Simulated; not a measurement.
Crystal: AlRh.

```
Rh Al
1.0
     2.97732    0.00000    0.00000
     0.00000    2.97732    0.00000
     0.00000    0.00000    2.97732
Rh Al
1 1
Direct
  0.50000 0.50000 0.50000
  0.00000 0.00000 0.00000
```

The cell comes from a database or a generator and needn't be the stable form of this composition.

- Program: an electronic-structure code
- Task: relaxation of cell and atoms
- Functional: BLYP
- Dispersion: D3(BJ)
- Potentials or basis: built-in PAW
- Cutoff: 420 eV (not typed: the program's choice for these potentials)
- k mesh: 9 × 9 × 9
- Occupations: fermi-dirac, width 0.05 eV
- Spin: no spin polarisation

At the start: volume 13.20 Å³/atom.

Question: Where does the relaxation end?

Answer: It ends after 4 steps and the volume is 12.92 Å³/atom (-2.1 %); space group Pm-3m (No. 221, to 0.05 Å).

The path:
| step | energy change (eV) | largest force (eV/Å) | volume (Å³) |
| --- | --- | --- | --- |
| 1 | 0.0000 | 0.0000 | 26.39 |
| 2 | -0.0080 | 0.0000 | 25.75 |
| 3 | -0.0081 | 0.0000 | 25.83 |
| 4 | -0.0078 | 0.0000 | 25.83 |

Final structure:
```xyz
2
Lattice="2.9562 0.0000 0.0000 0.0000 2.9562 0.0000 0.0000 0.0000 2.9562" Properties=species:S:1:pos:R:3 pbc="T T T"
Rh    1.4781    1.4781    1.4781
Al    0.0000    0.0000    0.0000
```

Caveat: the plane-wave basis is chosen anew once the cell has moved, so the energies of steps on either side of that aren't comparable; pairwise dispersion overbinds metals, which lowers pressure and volume; the PAW data sets come from PBE, with cores solved anew for the run's functional, which leaves a small shift of forces and pressure.

Timing: the BLYP+D3(BJ) cell relaxation behind this (2 atoms in its input) took 2.5 s on 2 threads of Arm Neoverse V1, with a peak memory of 0.28 GiB. The command was `dft run input.yaml --threads 2 --pin off --max-ram 5632MiB --backend cpu --events-out ev --progress --plain --runs-dir out`. The host was shared with other jobs. The program was a development build.
